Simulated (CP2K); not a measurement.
GeSe:

```
CELL_PARAMETERS angstrom
3.97175 0.00000 0.00000
1.98588 3.43964 0.00000
1.98588 1.14655 3.24292
ATOMIC_POSITIONS crystal
Se 0.50000 0.50000 0.50000
Ge 0.00000 0.00000 0.00000
```

Measurements of this composition are mostly on another form, of space group No. 62.

Base run:

| Property | Result |
| --- | --- |
| Program | CP2K 2026.2 |
| Functional | PBE |
| Potentials or basis | POTENTIAL_UZH Se GTH-PBE-q6, Ge GTH-PBE-q4; TZVP-MOLOPT-PBE-GTH basis |
| Density cutoff | 6123 eV |
| k mesh | 8 × 8 × 8 |
| Occupations | fermi-dirac, width 0.05 eV |
| Spin | no spin polarisation |

Its results: band gap on the k mesh 0.17 eV, direct; pressure 1.8 GPa.

Problem. The run is repeated on the same cell with these changes: functional from PBE to RPBE; occupations from fermi-dirac, width 0.05 eV to gaussian, width 0.02 eV. What comes out?

Solution. Band gap on the k mesh 0.11 eV, direct; pressure 2.6 GPa.

Caveats: the basis of atomic orbitals isn't converged, which shifts pressures, moduli and gaps; the potentials were made for another functional, which shifts forces and pressure (some runs).

A k mesh can miss the band edges.

Wall times with 2 atoms in the input: RPBE single point, 11 s on one thread of Arm Neoverse V2; PBE single point, 14 s on one thread of Arm Neoverse V1. Launch command: `OMP_NUM_THREADS=1 cp2k.psmp -i gese_scf.inp -o gese_scf.out`. This isn't a like-for-like benchmark. The hosts were shared with other jobs.
